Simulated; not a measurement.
**Structure optimisation: vanadium, bcc**

Computed with DFT, RPBE, plane waves (420 eV) with PAW, scalar-relativistic. The PAW files were generated under PBE, with cores re-solved for the functional.

k-point mesh 15×15×15, Fermi-Dirac smearing 0.05 eV, starting moments 1.00 μB. Cell and atoms relax.

Starting structure:

```
V
1.0
    -1.51200    1.51200    1.51200
     1.51200   -1.51200    1.51200
     1.51200    1.51200   -1.51200
V
1
Direct
  0.00000 0.00000 0.00000
```

What cell does the relaxation end in?

Im-3m with a = 3.020 Å; 13.77 Å³ per atom against 13.83 at the start (-0.4 %).

How much energy does the relaxation gain?

0.1 meV per atom.

Which magnetic state does it end in?

non-magnetic.

Cost: the RPBE relaxation behind this took 4 s of wall time on 4 threads (processor not recorded). The program was a development build.
